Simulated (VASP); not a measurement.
Ti3Pt: relaxation of cell and atoms with PBE+D3(BJ)

Crystal: Ti3Pt.

```xyz
8
Lattice="4.9683 0.0000 0.0000 0.0000 4.9683 0.0000 0.0000 0.0000 4.9683" Properties=species:S:1:pos:R:3 pbc="T T T"
Ti    1.2421    0.0000    2.4842
Ti    2.4842    3.7262    0.0000
Ti    3.7262    0.0000    2.4842
Ti    2.4842    1.2421    0.0000
Ti    0.0000    2.4842    3.7262
Ti    0.0000    2.4842    1.2421
Pt    0.0000    0.0000    0.0000
Pt    2.4842    2.4842    2.4842
```

```json
{"Program": "VASP 6.6.1", "Task": "relaxation of cell and atoms", "Functional": "PBE", "Dispersion": "D3(BJ)", "Potentials or basis": "VASP PAW PBE potentials, release 64 (Ti_sv, Pt)", "Cutoff": "600 eV", "k mesh": "8 × 8 × 8", "Occupations": "methfessel-paxton, width 0.1 eV", "Spin": "no spin polarisation", "Further INCAR settings": "ALGO = Normal; EDIFF = 1e-07; IBRION = 2; EDIFFG = -0.005; NSW = 90; ISIF = 3"}
```

```
Relaxed volume                         : 15.32 Å³/atom
Relaxed cell                           : a = 4.968 Å, b = 4.968 Å, c = 4.968 Å, α = 90.00°, β = 90.00°, γ = 90.00°
Space group after relaxing (to 0.05 Å) : Pm-3n (No. 223)
Energy gained by relaxing              : 0.0 meV/atom
Ionic steps                            : 3
Pressure after relaxing                : 0.0 GPa
Band gap on the k mesh                 : none (metal or under the smearing width)
Dispersion energy per atom             : -0.702 eV
```

Final structure:
```cif
data_structure
_symmetry_space_group_name_H-M 'P 1'
_symmetry_Int_Tables_number 1
_cell_length_a 4.9676
_cell_length_b 4.9676
_cell_length_c 4.9676
_cell_angle_alpha 90.000
_cell_angle_beta 90.000
_cell_angle_gamma 90.000
_cell_volume 122.59
loop_
_atom_site_label
_atom_site_type_symbol
_atom_site_fract_x
_atom_site_fract_y
_atom_site_fract_z
_atom_site_occupancy
Ti1 Ti 0.25000 0.00000 0.50000 1
Ti2 Ti 0.50000 0.75000 0.00000 1
Ti3 Ti 0.75000 0.00000 0.50000 1
Ti4 Ti 0.50000 0.25000 0.00000 1
Ti5 Ti 0.00000 0.50000 0.75000 1
Ti6 Ti 0.00000 0.50000 0.25000 1
Pt1 Pt 0.00000 0.00000 0.00000 1
Pt2 Pt 0.50000 0.50000 0.50000 1
```

Levels at points of the mesh, in eV from the Fermi level:
| k point | band 44 | band 45 | band 46 | band 47 | band 48 | band 49 |
| --- | --- | --- | --- | --- | --- | --- |
| (0.00, 0.00, 0.00) | -0.81 | -0.81 | -0.81 | -0.38 | -0.38 | -0.38 |
| (0.50, 0.00, 0.00) | -0.59 | 0.16 | 0.16 | 0.27 | 0.27 | 0.85 |
| (0.50, 0.50, 0.00) | -0.35 | -0.19 | 0.14 | 0.14 | 1.01 | 1.01 |
| (0.50, 0.50, 0.50) | 0.00 | 0.00 | 0.00 | 0.00 | 0.00 | 1.69 |

Run time: 8.2 min on 2 MPI ranks on Intel(R) Xeon(R) Platinum 8175M CPU @ 2.50GHz (Skylake/Cascade Lake), with other jobs on the host, peak memory 0.41 GiB a rank.

Caveat: pairwise dispersion overbinds metals, which lowers pressure and volume. Spin-orbit coupling is left out, which matters for the levels of Pt.
